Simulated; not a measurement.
The elements of this relaxed crystal are hidden behind letters.

```
lattice vectors (Å)
   5.3159    0.0000    0.0000
  -2.6579    4.6037    0.0000
   0.0000    0.0000    4.9882
fractional positions
X 0.0000 0.3336 0.7513
X 0.3336 0.0000 0.7513
X 0.6664 0.6664 0.7513
X 0.0000 0.6664 0.2487
X 0.6664 0.0000 0.2487
X 0.3336 0.3336 0.2487
Z 0.6667 0.3333 0.5000
Z 0.3333 0.6667 0.5000
Z 0.0000 0.0000 0.0000
```

Level of theory: DFT PBE, scalar-relativistic, plane waves, PAW. The final run on the 9-atom cell used 420 eV, a Γ-centred 12×12×8 mesh, 0.10 eV smearing and no spin polarisation.

```
Space group                                : P-31m (No. 162)
Conventional cell                          : a = 5.316 Å, c = 4.988 Å
Volume per atom                            : 13.56 Å³
Density                                    : 8.15 g/cm³
Energy over the elements                   : −0.93 eV/atom
Gap on the 12×12×8 mesh of the 9-atom cell : 0 eV (a metal)
```

Energies are uncorrected and count from the elements' standard states at the same level.

Problem. X is a d-block element of period 5 and Z is a p-block element of period 2. Which elements are they?

Solution. X = Nb, Z = N, so the formula is Nb2N. Density times volume gives a mean mass of 8.15 × 13.56/1.6605 = 66.6 u per atom, and this set has 66.6 u. Among the elements that the hints allow, noble gases aside, only these give it. Nb has 3 N at 2.16–2.17 Å and 12 Nb at 3.05–3.07 Å; around N on a site of symmetry 32 lie 6 Nb at 2.17 Å; N on a site of symmetry -3m is surrounded by 6 Nb at 2.16 Å.

Symmetry constrained the relaxation, so the result can be a saddle point.

Wall-clock times with 9 atoms in the input, where recorded: PBE single point (2 runs), 9 to 25 s each; PBE cell relaxation, 4.7 min. They ran on one thread of Arm Neoverse V2. Launch command: `dft run input.yaml --threads 1 --pin off --max-ram 2560MiB --backend cpu --events-out ev --progress --plain --runs-dir out`. Each time covers all that its run computed. The hosts were shared, and the program was a development build.
